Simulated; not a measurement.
## ScF3: do the settings matter for the field gradients?

Cell: a refined structure from the COD, atoms as given.

```cif
data_ScF3
_symmetry_space_group_name_H-M 'P6_3/mmc'
_symmetry_Int_Tables_number 194
_cell_length_a 7.8163
_cell_length_b 7.8163
_cell_length_c 8.0229
_cell_angle_alpha 90.000
_cell_angle_beta 90.000
_cell_angle_gamma 120.000
loop_
_atom_site_label
_atom_site_type_symbol
_atom_site_symmetry_multiplicity
_atom_site_Wyckoff_symbol
_atom_site_fract_x
_atom_site_fract_y
_atom_site_fract_z
Sc Sc 6 g 0.5000 0.0000 0.0000
F7 F 6 h 0.5012 0.4988 0.2500
F13 F 12 k 0.4259 0.2130 0.9988
```

One atom of each set is listed.

Reference run. All values are calculated (DFT, PBE, plane waves and PAW, scalar-relativistic, 420 eV cutoff, Γ-centred 3×3×3 k-points, Fermi–Dirac smearing 0.02 eV), not measured.

Question: The input is changed as follows: `kpoints.mp_grid.grid`: [3, 3, 3] → [1, 1, 1]; `scf.mixing.algorithm`: not typed → msr1; `scf.mixing.beta`: not typed → 0.3; `scf.mixing.ndim`: not typed → 16; `kpoints.mp_grid.shift`: not typed → [0.5, 0.5, 0.5]. What happens to V_zz (10²¹ V/m²) and η?

Answer: 

| site | V_zz reference | η reference | V_zz changed | η changed |
| --- | --- | --- | --- | --- |
| Sc1 | 0.62 | 0.13 | -1.08 | 0.29 |
| Sc2 | 0.62 | 0.13 | 0.74 | 0.62 |
| F7 | 5.90 | 0.04 | 6.81 | 0.04 |
| F8 | 5.90 | 0.04 | 6.84 | 0.04 |
| F13 | 5.51 | 0.13 | 6.34 | 0.12 |
| F15 | 5.51 | 0.13 | 4.58 | 0.16 |

The largest change of V_zz along a kept axis is on F8, from 5.90 to 6.84. In per cent, |V_zz| changes by +19 on Sc, -17 to +16 on F (all sites that start above 0.5, bar those whose gradient vanishes or changes sign or whose main axis turns by over 40°). Where |V_zz| stays above 0.1 and the axes keep their order, η moves most on Sc2, from 0.13 to 0.62. On Sc1 the largest principal value lies along another axis in the second run, so the two V_zz can't be compared directly. SCF iterations: 7 and 7. In the changed run the k-mesh is coarser than the standard one, so its values aren't converged ones.

Run times: of two timed runs behind this (inputs of 24 atoms), the shorter needed 6.7 s of wall time and the longer 27 s, on one thread of Arm Neoverse V2. Launch command: `dft run input.yaml --threads 1 --pin off --max-ram 3072MiB --backend cpu --events-out ev --progress --plain --runs-dir out`. The hosts were shared with other jobs. The program was a development build.
